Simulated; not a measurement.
Runs of the program on Sb. Symmetry: P2_1/m, No. 11, monoclinic system. Conventional cell: a = 3.122 Å, b = 4.348 Å, c = 4.406 Å, α = 90.00°, β = 90.51°, γ = 90.00°. Sb (site symmetry m) is surrounded by 6 Sb at 3.04 to 3.15 Å. This isn't the form of Sb at room conditions, which is rhombohedral.

```csv
task,level,cutoff (eV),pressure (GPa),V0 of scaled cells (Å³/atom),B0 (GPa),largest force (eV/Å)
band structure,PBEsol,205,-2.2,-,-,0.05
band structure,LDA,205,(b),-,-,(c)
equation of state,r2SCAN,-,-,29.48,58,-
band structure,PBE,204,0.4,-,-,0.05
equation of state,PBEsol,-,-,(a),61,-
```

Alike in all rows: potentials or basis all-electron LAPW, scalar-relativistic; no spin polarisation; cell as given; k mesh 9 × 6 × 6; smearing fermi-dirac 0.05 eV; basis error allowed 0.001 eV/atom.

Task: Fill in the values left out.

Result: (a) 28.74; (b) -3.3; (c) 0.04.

Caveats: the cell was scaled at fixed shape and fractional positions, which overstates the stiffness of a crystal with free parameters, most of all of layers and chains (some runs).

Wall-clock times with 2 atoms in the input: PBE band structure, 41 s; LDA band structure, 47 s; PBEsol band structure, 49 s; PBEsol equation of state, 3.8 min; r2SCAN equation of state, 4.1 min. They ran on one thread of Intel Xeon at 2.7 GHz. This isn't a like-for-like benchmark. The hosts were shared, and the program was a development build.
